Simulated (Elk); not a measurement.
An Elk run on Fe3Si with settings drawn from a wide range, so not all are converged; totals and levels move with the basis, and no second program has checked them. These are results of DFT, LDA (Perdew-Zunger), all-electron APW+lo, Dirac cores, scalar-relativistic bands (Elk 11.2.3 with local patches), not measurements. Elk's input is in atomic units.

Command: `OMP_NUM_THREADS=1 elk` The run took 0.03 s on 1 thread of Arm Neoverse N1 (shared host), peak memory 0.04 GiB.

```
tasks
  0
  110
  115
  15
  10

xctype
  2

rgkmax
  7

gmaxvr
  12

lmaxapw
  12

lmaxo
  5

lmaxi
  3

nrmtscf
  1

nempty
  4

epspot
  1e-05

epsengy
  1e-05

maxscl
  100

swidth
  0.001

stype
  3

lradstp
  4

mixtype
  3

hmaxvr
  6

reducebf
  0.5

spinpol
  .true.

tforce
  .false.

lorbcnd
  .true.

spincore
  .true.

sppath
  './'

avec
  0.00000000000 5.24524990484 5.24524990484
  5.24524990484 0.00000000000 5.24524990484
  5.24524990484 5.24524990484 0.00000000000

atoms
  2
  'Fe.in'
  3
  0.750000000000 0.750000000000 0.750000000000   0.000 0.000 -0.200
  0.250000000000 0.250000000000 0.250000000000   0.000 0.000 -0.200
  0.500000000000 0.500000000000 0.500000000000   0.000 0.000 -0.200
  'Si.in'
  1
  0.000000000000 0.000000000000 0.000000000000   0.000 0.000 0.000

ngridk
  5 5 5

wplot
  120 100 1
  -0.55 0.3
```

Muffin-tin radii in the species files: Si 1.94, Fe 2.11 bohr.

The cell is the one relaxed in the Materials Project (mp-2199), not relaxed further here; entries there can be hypothetical. The listed cell was then made from it by scaling, straining or moving an atom.

**Question.** What does the run give?

**Answer.** It refused before any iteration.
```
Error(init0): requested spin-polarised run with spin-unpolarised
 exchange-correlation functional
```
